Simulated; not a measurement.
The system is Cu2O (Cuprite).

```xyz
6
Lattice="4.2600 0.0000 0.0000 0.0000 4.2600 0.0000 0.0000 0.0000 4.2600" Properties=species:S:1:pos:R:3 pbc="T T T"
Cu    3.1950    1.0650    3.1950
Cu    3.1950    3.1950    1.0650
Cu    1.0650    3.1950    3.1950
Cu    1.0650    1.0650    1.0650
O     2.1300    2.1300    2.1300
O     0.0000    0.0000    0.0000
```

| Item | Value |
| --- | --- |
| Program | unnamed code |
| Task | relaxation of cell and atoms |
| Functional | LDA |
| Potentials or basis | built-in PAW |
| Cutoff | 420 eV (not typed: the program's choice for these potentials) |
| k mesh | 6 × 6 × 6 |
| Occupations | fermi-dirac, width 0.05 eV |
| Spin | no spin polarisation |
| Hubbard terms | Cu d U = 3 eV |

At the start: volume 12.88 Å³/atom.

Task: How do energy, volume and symmetry change on relaxing?

Result: It ends after 7 steps and the volume is 12.22 Å³/atom (-5.2 %); space group Pn-3m (No. 224, to 0.05 Å).

Step by step:
```csv
step,energy change (eV),largest force (eV/Å),volume (Å³)
1,0.0000,0.0000,77.31
2,-0.0673,0.0000,75.39
3,-0.0971,0.0000,73.21
4,-0.0967,0.0000,73.41
5,-0.0866,0.0000,73.41
6,-0.0870,0.0000,73.29
7,-0.0866,0.0000,73.29
```

Final structure:
```
Cu O
1.0
     4.18489    0.00000    0.00000
     0.00000    4.18489    0.00000
     0.00000    0.00000    4.18489
Cu O
4 2
Direct
  0.75000 0.25000 0.75000
  0.75000 0.75000 0.25000
  0.25000 0.75000 0.75000
  0.25000 0.25000 0.25000
  0.50000 0.50000 0.50000
  0.00000 0.00000 0.00000
```

Caveat: the plane-wave basis is chosen anew once the cell has moved, so the energies of steps on either side of that aren't comparable; the pressure holds a Pulay correction of +0.5 GPa for the finite cutoff; the PAW data sets come from PBE, with cores solved anew for the run's functional, which leaves a small shift of forces and pressure.

Timing: the LDA+U cell relaxation behind this (6 atoms in its input) took 21 s of wall time on 2 threads of Arm Neoverse V1, with a peak memory of 0.41 GiB. Launch command: `dft run input.yaml --threads 2 --pin off --max-ram 5120MiB --backend cpu --events-out ev --progress --plain --runs-dir out`. The host was shared, and the program was a development build.
